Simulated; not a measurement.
Crystal: CsH.

```
Cs H
1.0
     0.00000    3.18800    3.18800
     3.18800    0.00000    3.18800
     3.18800    3.18800    0.00000
Cs H
1 1
Direct
  0.00000 0.00000 0.00000
  0.50000 0.50000 0.50000
```

Base run:

| Property | Result |
| --- | --- |
| Program | unnamed code |
| Functional | PBEsol |
| Potentials or basis | all-electron LAPW, scalar-relativistic |
| Cutoff | 99 eV |
| Density cutoff | 396 eV |
| Basis error allowed | 0.001 eV/atom |
| k mesh | 7 × 7 × 7 |
| Occupations | fermi-dirac, width 0.05 eV |
| Spin | no spin polarisation |

Its results: band gap on the k mesh 2.41 eV, direct; pressure -0.5 GPa.

Task: The run is repeated on the same cell with these changes: functional from PBEsol to LDA. What comes out?

Result: Band gap on the k mesh 2.23 eV, direct; pressure -1.3 GPa.

LDA binds more tightly than PBEsol, so the same cell stands under less pressure.

Caveats: spin-orbit coupling is left out, which moves the levels of the heavy elements; the mesh misses the band edges, which the band path finds closer together.

Not every run made on this cell is shown here.

Wall-clock times with 2 atoms in the input: PBEsol band structure, 3.5 s; LDA band structure, 3.6 s. They ran on one thread of Arm Neoverse V2. The times give a sense of scale, and aren't a controlled comparison. The hosts were shared, so the times are rough. The program was a development build.
